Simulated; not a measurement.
# Mo2N (R-3m): reference runs

How does Mo2N come out in PBEsol? The cell is run as given and disturbed.

Everything below comes from runs of the program. Logs are shortened: lines on timing, memory, paths and dates and some standing lists are left out, and cuts for length are marked.

## 1. The structure

The structure is trigonal, space group R-3m (No. 166). The conventional cell has a = 2.882 Å, b = 2.882 Å, c = 15.006 Å, α = 90.00°, β = 90.00°, γ = 120.00°. Mo (site symmetry 3m) has 3 N at 2.15 Å as nearest neighbours. Around N (site symmetry -3m) lie 6 Mo at 2.15 Å.

The cell comes from a database or a generator and needn't be the stable form of this composition.

## 2. Single point, PBEsol

File input.yaml:

```yaml
crystal:
  lattice:
    - [1.4407811828, 0.8318354037, 5.0020960731]
    - [-1.4407811828, 0.8318354037, 5.0020960731]
    - [0.0, -1.6636708075, 5.0020960731]
  atoms:
    - { symbol: Mo, position: [0.75710852, 0.75710852, 0.75710852] }
    - { symbol: Mo, position: [0.24289148, 0.24289148, 0.24289148] }
    - { symbol: "N", position: [0.0, 0.0, 0.0] }
kpoints:
  mp_grid: { grid: [11, 11, 11] }
scf:
  occupations: { method: fermi_dirac, width: 0.05 }
hamiltonian:
  xc: pbesol
  pseudopotentials: { kind: all_electron, lapw: { basis_error: 0.001 } }
output:
  forces: true
  stress: true
  eigenvalues: true
  populations: true
```

Potentials or basis: all-electron LAPW, scalar-relativistic.

Command:

```console
dft run input.yaml --threads 2 --pin off --max-ram 8192MiB --backend cpu --events-out ev --progress --plain --runs-dir out
```

The program printed:

```text
Warning: RAYON_NUM_THREADS=2 ignored (pool sized by the plan → 2); use --threads N
Mo: projections on atomic orbitals take those of the free atom 1s2 2s2 2p6 3s2 3p6 3d10 4s2 4p6 4d5 5s1, of charge +0.00 (hamiltonian.pseudopotentials.projection_atoms)
N: projections on atomic orbitals take those of the free atom 1s2 2s2 2p3, of charge +0.00 (hamiltonian.pseudopotentials.projection_atoms)
LAPW: plane waves up to 9.389 Å⁻¹, error target 1.0e-3 eV per atom; small_component_spin mean_spin; N in spheres of 0.964 Å, 7 of its electrons in bands, Dirac shells []; Mo in spheres of 1.183 Å, 32 of its electrons in bands, Dirac shells [] (how accurate: hamiltonian.pseudopotentials.lapw.basis_error, Limitations)
Engine: dft, aarch64-unknown-linux-gnu
Pseudopotentials: kind: all_electron
Pseudopotential: Mo, LAPW, valence charge 32, lapw/all_electron/scalar/gaussian/Mo, Koelling and Harmon's equation, gaussian nucleus
Pseudopotential: N, LAPW, valence charge 7, lapw/all_electron/scalar/gaussian/N, Koelling and Harmon's equation, gaussian nucleus
Functional definition: PBEsol
  exchange = pbesol_x
  correlation = pbesol_c
Crystal: 3 atoms, lattice volume = 35.970 Å³
Basis set: ecut = 335.8644998072433 eV, 501 PW (Γ), FFT grids on a1−a3, a2−a3, a3, exchange–correlation at level 2
Bands: 43, of which v1, the nominal top of the filled ones, is band 36 counted from 1 (35 counted from 0)
Symmetry: 12 space group operations
Space group: R-3m (ITA 166), of the structure as read, at distance tolerance 3.3e-5 Å
k-points: 146 of 1331
Non-local potential: Mo, projectors of the file, none
Non-local potential: N, projectors of the file, none
Initial density: superposition of atomic densities (chi_scale 0.1, normalization cell, long waves kept (reshape's long-wave potential 0.12 eV rms))
Initial wavefunctions: plane waves of lowest kinetic energy (no species holds an atomic orbital)
Functional: x = pbesol(κ = 0.804, μ = 0.12345679012345678), c = pbesol(β = 0.046)
iter 1 solved again at ethr=9.53e-3 eV; its pass at ethr=1.00e-1 eV (dr2=6.77e0 eV) is discarded
SCF iter   1: F=—  HF=-221727.619053 eV  |F-HF|=—  |Δ(HF+E_count)|=         —  Δρ=1.31e-1  dr2=6.77e0  ethr=9.53e-3  ⟨swp⟩=2.0  Hψ=40863  notcnv=0
preconditioner: auto → Kerker (q_TF=auto, 3.056 Å⁻¹)  [metal: Δε(μ)=0.023 eV  Ē_g=10.048 eV  σ=0.050 eV  W_gap=0.11  n_scr=22 (ndim 8)  ℏωp=25.5 eV  f_vac=0.000  D(μ)=2.32/eV (n_scr^D=28)]
SCF iter   2: F=—  HF=-221724.669065 eV  |F-HF|=—  |Δ(HF+E_count)|=    2.95e0  Δρ=3.37e-2  dr2=7.52e-1  ethr=9.53e-3  ⟨swp⟩=2.6  Hψ=17179  notcnv=0
SCF iter   3: F=—  HF=-221724.455638 eV  |F-HF|=—  |Δ(HF+E_count)|=   2.13e-1  Δρ=3.50e-2  dr2=5.28e-1  ethr=1.06e-3  ⟨swp⟩=2.0  Hψ=19860  notcnv=0
SCF iter   4: F=—  HF=-221724.356383 eV  |F-HF|=—  |Δ(HF+E_count)|=         —  Δρ=1.16e-2  dr2=7.40e-2  ethr=7.44e-4  ⟨swp⟩=2.0  Hψ=17636  notcnv=0
the basis was enlarged: its passes take 513.6 KiB over the memory plan, 2 of 2 planned eigensolver slots
iter 5 solved again at ethr=7.15e-6 eV; its pass at ethr=1.04e-4 eV (dr2=5.07e-3 eV) is discarded
SCF iter   5: F=—  HF=-221724.350304 eV  |F-HF|=—  |Δ(HF+E_count)|=   6.08e-3  Δρ=2.92e-3  dr2=5.06e-3  ethr=7.15e-6  ⟨swp⟩=2.0  Hψ=32290  notcnv=0
SCF iter   6: F=—  HF=-221724.348160 eV  |F-HF|=—  |Δ(HF+E_count)|=   2.14e-3  Δρ=9.15e-4  dr2=4.19e-4  ethr=7.13e-6  ⟨swp⟩=2.0  Hψ=18844  notcnv=0
SCF iter   7: F=—  HF=-221724.348039 eV  |F-HF|=—  |Δ(HF+E_count)|=   1.21e-4  Δρ=3.07e-4  dr2=3.10e-5  ethr=5.91e-7  ⟨swp⟩=2.0  Hψ=18849  notcnv=0
SCF iter   8: F=—  HF=-221724.348024 eV  |F-HF|=—  |Δ(HF+E_count)|=   1.50e-5  Δρ=1.04e-4  dr2=8.56e-6  ethr=4.37e-8  ⟨swp⟩=2.5  Hψ=18929  notcnv=0
SCF iter   9: F=—  HF=-221724.348022 eV  |F-HF|=—  |Δ(HF+E_count)|=   1.46e-6  Δρ=5.28e-5  dr2=1.90e-6  ethr=1.21e-8  ⟨swp⟩=2.0  Hψ=18844  notcnv=0
SCF iter  10: F=-221724.348022 eV  HF=-221724.348022 eV  |F-HF|=4.42e-8  |Δ(HF+E_count)|=   6.17e-7  Δρ=9.56e-6  dr2=5.37e-8  ethr=2.68e-9  ⟨swp⟩=2.0  Hψ=18844  notcnv=0
SCF 1 converged in 10 iterations: F = -221724.348022 eV  dr2 = 5.37e-8
SCF converged after 10 iterations
Free energy (F): -221724.348022 eV
Harris-Foulkes:  -221724.348022 eV  (|F-HF|=4.42e-8)
Internal energy: -221724.334424 eV  (E = F + TS)
E sigma→0 (E₀):  -221724.341223 eV
Entropy (-TS):   -0.013597 eV (-4.532 meV/atom)
Fermi energy:    22.685501 eV
--- Per-component energies (eV) ---
  E_band       = -10664.098171
  E_kinetic    = 229692.085510
  E_xc         = -6805.489315
  E_electrostatic = -444610.930619  (all electrons and nuclei)
  E_smearing   = -0.013597  (= −TS)
  E_closure    = 0.000000  (closes the sum)
  E_atoms      = -221691.097710  (free atoms, spherical and without spin; not in F)
  Σ components = -221724.348022   (vs F -221724.348022, Δ=0.00e0)
  Basis errors (estimates in eV, not in F): energy 3.8e-4 per atom: plane waves 3.4e-4 (1.9e-4 summed), levels above the bands 2.6e-87, relativity 2.1e-8, radial functions 3.5e-5, core shells 9.5e-11; eigenvalues (radial functions only) 1.5e-6; not estimated: angular momenta, meshes, grids; target (lapw.basis_error) 1.0e-3; muffin-tin radii N 0.964 Å, Mo 1.183 Å
--- Forces (eV/Å), atoms counted from 1 ---
  atom   1  Mo     0.00000000     0.00000000    -0.27954527
  atom   2  Mo    -0.00000000    -0.00000000     0.27954527
  atom   3  N     -0.00000000     0.00000000    -0.00000000
  max |Σ_I F_I| component: 1.39e-17 eV/Å
--- Stress (GPa, compression-positive) ---
       -5.539622       0.000000      -0.000000
        0.000000      -5.539622       0.000000
       -0.000000       0.000000      -9.956444
  P = ⅓ Tr σ = -7.0119 GPa (-70.119 kbar)
--- Band table (eV; the first three rows and the last of 146) ---
  k-point 0: bands = ["-450.1734", "-450.1734", "-353.9732", "-353.1420", "-353.1420", "-353.1420", "-353.1420", "-353.1376", "-353.1376", "-195.3178", "-195.3178", "-195.3178", "-195.3178", "-195.2971", "-195.2971", "-195.2971", "-195.2971", "-195.2909", "-195.2909", "-38.7010", "-38.5587", "-13.3125", "-12.3489", "-12.3331", "-12.3331", "-12.2276", "-12.2276", "5.9088", "14.9344", "17.6119", "17.6119", "18.6158", "20.8975", "21.2193", "21.2193", "22.2473", "23.1564", "23.1564", "23.6407", "23.6407", "26.3360", "26.3360", "29.3654"]
  k-point 1: bands = ["-450.1734", "-450.1734", "-353.9732", "-353.1420", "-353.1420", "-353.1420", "-353.1420", "-353.1376", "-353.1376", "-195.3178", "-195.3178", "-195.3178", "-195.3178", "-195.2971", "-195.2971", "-195.2971", "-195.2971", "-195.2909", "-195.2909", "-38.6884", "-38.5516", "-13.2806", "-12.4312", "-12.3496", "-12.3301", "-12.3068", "-12.2448", "5.9958", "15.1085", "17.1263", "17.6370", "18.9598", "20.9217", "21.0619", "21.3995", "21.6172", "23.0567", "23.1865", "23.8012", "24.1707", "26.1454", "26.4656", "30.1720"]
  k-point 2: bands = ["-450.1734", "-450.1734", "-353.9732", "-353.1420", "-353.1420", "-353.1420", "-353.1420", "-353.1376", "-353.1376", "-195.3178", "-195.3178", "-195.3178", "-195.3178", "-195.2971", "-195.2971", "-195.2971", "-195.2971", "-195.2909", "-195.2909", "-38.6538", "-38.5330", "-13.1909", "-12.6220", "-12.5168", "-12.3936", "-12.3512", "-12.2909", "6.2160", "15.5080", "16.3900", "17.6636", "19.2303", "20.3823", "20.9268", "21.1599", "21.8418", "23.1754", "23.1933", "23.9650", "25.2418", "26.0820", "26.8516", "31.7780"]
  k-point 145: bands = ["-450.1734", "-450.1734", "-353.9732", "-353.1420", "-353.1420", "-353.1420", "-353.1420", "-353.1376", "-353.1376", "-195.3178", "-195.3178", "-195.3178", "-195.3178", "-195.2971", "-195.2971", "-195.2971", "-195.2971", "-195.2909", "-195.2909", "-38.6577", "-38.5830", "-12.9645", "-12.7290", "-12.3741", "-12.3398", "-12.3053", "-12.2549", "6.1617", "14.8233", "17.5097", "17.8105", "18.7283", "20.1483", "20.8070", "21.4676", "22.0802", "22.2856", "23.4034", "24.0056", "24.6118", "26.3894", "26.6679", "27.8447"]
--- Löwdin populations: 3 sites ---
  site symbol       q [e]
     0     Mo     41.6203
     1     Mo     41.6203
     2      N      7.6066
  spilling = 0.001679 (of n_electrons = 91.000000)
```

Run time: 40 s. Hardware: 2 threads of Arm Neoverse V2, shared host; peak memory 0.77 GiB.

Results:

- Free energy: -221724.3480 eV
- Pressure: -7.0 GPa
- Largest force: 0.280 eV/Å
- Band gap on the k mesh: none (metal or under the smearing width)
- Loewdin charges: Mo +0.38; N -0.61 e

Forces in eV/Å, atoms in the order of the input:
```
Mo   0.000  0.000 -0.280
Mo   0.000  0.000  0.280
N    0.000  0.000  0.000
```

Stress tensor (GPa, compression positive):
```
-5.54  0.00  0.00
 0.00 -5.54  0.00
 0.00  0.00 -9.96
```

Caveat: the atomic charges don't sum to the cell's charge.

## 3. Single point, PBEsol (atoms moved at random, drawn with an rms of 0.05 Å)

input.yaml, as its differences from that of step 2:

```diff
@@ -6,5 +6,5 @@
   atoms:
-    - { symbol: Mo, position: [0.75710852, 0.75710852, 0.75710852] }
-    - { symbol: Mo, position: [0.24289148, 0.24289148, 0.24289148] }
-    - { symbol: "N", position: [0.0, 0.0, 0.0] }
+    - { symbol: Mo, position: [0.75799, 0.757595, 0.754063] }
+    - { symbol: Mo, position: [0.236623, 0.23205, 0.261147] }
+    - { symbol: "N", position: [0.010084, -0.012003, 0.00555] }
 kpoints:
```

Potentials or basis: all-electron LAPW, scalar-relativistic.

Command:

```console
dft run input.yaml --threads 2 --pin off --max-ram 8192MiB --backend cpu --events-out ev --progress --plain --runs-dir out
```

Run time: 6.2 min. Hardware: 2 threads of Arm Neoverse V2, shared host; peak memory 2.3 GiB.

Results (log left out):

| Quantity | Value |
| --- | --- |
| Free energy | -221724.3403 eV |
| Pressure | -6.5 GPa |
| Largest force | 0.387 eV/Å |
| Band gap on the k mesh | none (metal or under the smearing width) |
| Loewdin charges | Mo +0.38; N -0.60 e |

Forces on the atoms (eV/Å):
```
Mo   0.118 -0.128  0.124
Mo   0.058  0.174  0.217
N   -0.176 -0.047 -0.342
```

Stress tensor (GPa, compression positive):
```
-6.04  0.24  0.30
 0.24 -4.08 -1.21
 0.30 -1.21 -9.36
```

Levels at points of the mesh, in eV from the Fermi level:
```
           k point  band 32  band 33  band 34  band 35  band 36  band 37  band 38  band 39
(0.00, 0.00, 0.00)    -4.07    -1.86    -1.50    -1.47    -0.41     0.39     0.47     0.84
```

Caveat: the atomic charges don't sum to the cell's charge.
